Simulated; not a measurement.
The system is Mn3Si.

```
CELL_PARAMETERS angstrom
0.00000 2.86100 2.86100
2.86100 0.00000 2.86100
2.86100 2.86100 0.00000
ATOMIC_POSITIONS crystal
Mn 0.75000 0.75000 0.75000
Mn 0.25000 0.25000 0.25000
Mn 0.50000 0.50000 0.50000
Si 0.00000 0.00000 0.00000
```

- Program: an electronic-structure code
- Task: relaxation of cell and atoms
- Functional: revPBE
- Dispersion: D3(BJ)
- Potentials or basis: built-in PAW
- Cutoff: 420 eV (not typed: the program's choice for these potentials)
- k mesh: 8 × 8 × 8
- Occupations: fermi-dirac, width 0.05 eV
- Spin: collinear spin, ferromagnetic start
- Starting moments: [4.0, 4.0, 4.0, 0.0] μB

At the start: volume 11.71 Å³/atom.

Question: How do energy, volume and symmetry change on relaxing?

Answer: It ends after 5 steps and the volume is 10.81 Å³/atom (-7.6 %); space group Fm-3m (No. 225, to 0.05 Å); moment 1.03 μB per cell.

The path:
```tsv
step	energy change (eV)	largest force (eV/Å)	volume (Å³)
1	0.0000	0.0000	46.84
2	-0.1615	0.0000	44.44
3	-0.1836	0.0000	43.09
4	-0.1839	0.0000	43.25
5	-0.1822	0.0000	43.25
```

Final structure:
```yaml
crystal:
  lattice:
    - [0.00000, 2.78613, 2.78613]
    - [2.78613, 0.00000, 2.78613]
    - [2.78613, 2.78613, 0.00000]
  atoms:
    - { symbol: Mn, position: [0.75000, 0.75000, 0.75000] }
    - { symbol: Mn, position: [0.25000, 0.25000, 0.25000] }
    - { symbol: Mn, position: [0.50000, 0.50000, 0.50000] }
    - { symbol: Si, position: [0.00000, 0.00000, 0.00000] }
```

Caveat: the plane-wave basis is chosen anew once the cell has moved, so the energies of steps on either side of that aren't comparable; the PAW data sets come from PBE, with cores solved anew for the run's functional, which leaves a small shift of forces and pressure; the starting moments weren't kept.

The revPBE+D3(BJ) cell relaxation behind this (4 atoms in its input) needed 12 s (wall time) on 2 threads of Intel Xeon Platinum 8488C (Sapphire Rapids), with a peak memory of 0.47 GiB. Command: `dft run input.yaml --threads 2 --pin off --max-ram 5632MiB --backend cpu --events-out ev --progress --plain --runs-dir out`. The host was shared, so the time is rough. The program was a development build.
